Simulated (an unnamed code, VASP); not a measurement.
# CuCl: VASP beside the unnamed code

```
Cu Cl
1.0
     1.90530    1.10002    3.05433
    -1.90530    1.10002    3.05433
     0.00000   -2.20005    3.05433
Cu Cl
1 1
Direct
  0.01131 0.01131 0.01131
  0.75569 0.75569 0.75569
```

The cell is a database's computed one.

Alike in both runs: task relaxation of cell and atoms; functional PBE; k mesh 12 × 12 × 12; occupations gaussian, width 0.02 eV; no spin polarisation.

```csv
,VASP,unnamed code
version,VASP 6.6.1,unnamed code
potentials or method,"VASP PAW PBE potentials, release 64 (Cu, Cl)","scalar-relativistic, plane waves, PAW"
plane-wave cutoff (eV),600,420
valence electrons in the cell,18,26
```

|  | VASP | unnamed code | unnamed code less VASP |
| --- | --- | --- | --- |
| gap on the k mesh at the Fermi level, each at its own relaxed structure (eV) | 0.52 | 0.53 | +0.002 |
| relaxed volume (Å³/atom) | 20.03 | 19.95 | -0.080 |
| relaxed cell length with the largest relative difference (Å) | 3.839 | 3.836 | -0.0040 |
| energy change over the relaxation (meV/atom) | -6 | -5 | +0.7 |

The two sets of potentials don't hold the same shells in valence.

A k mesh can miss the band edges. PBE gaps usually lie below the measured ones, often by a third to a half.

How long it took:

- unnamed code: 79 s of wall time on 1 thread of an Intel Xeon Platinum 8488C (Sapphire Rapids), started by `dft run input.yaml --threads 1 --pin off --max-ram 2560MiB --backend cpu --events-out ev --progress --plain --runs-dir out`.

Each run was timed once on a host shared with other jobs, which can slow it. The unnamed code's time covers its whole relaxation, of 6 steps. The unnamed code was a development build. These times show the scale of the cost.
